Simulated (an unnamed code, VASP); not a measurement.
**One calculation of HBr, two programs**

```
H Br
1.0
     0.00000    2.82000    3.03150
     2.77750    0.00000    3.03150
     2.77750    2.82000    0.00000
H Br
1 1
Cartesian
  0.0000 0.0000 0.0000
  2.7775 2.8200 3.0315
```

Alike in both runs: task single point; functional PBE; k mesh 7 × 7 × 7; occupations fermi-dirac, width 0.02 eV; no spin polarisation.

|  | VASP | unnamed code |
| --- | --- | --- |
| version | VASP 6.6.1 | unnamed code |
| potentials or method | VASP PAW PBE potentials, release 64 (H, Br), cutoff 520 eV | all-electron LAPW, scalar-relativistic |

|  | VASP | unnamed code | unnamed code less VASP |
| --- | --- | --- | --- |
| pressure (GPa) | -7.1 | -7.1 | +0.03 |
| largest component of the traceless stress (GPa) | 3.14 | 3.14 | +0.003 |

The unnamed code ran all-electron here, so the differences hold the error of VASP's frozen core and of both bases.

Time and hardware:

- unnamed code: 6.1 s of wall time on 1 thread of an AMD EPYC 9R45 (Zen 5), started by `dft run input.yaml --threads 1 --pin off --max-ram 2048MiB --backend cpu --events-out ev --progress --plain --runs-dir out`.

Each time is that of a single run on a host shared with other jobs, which can slow it. A run may also have computed things that aren't shown. The unnamed code was a development build. These times show the scale of the cost.
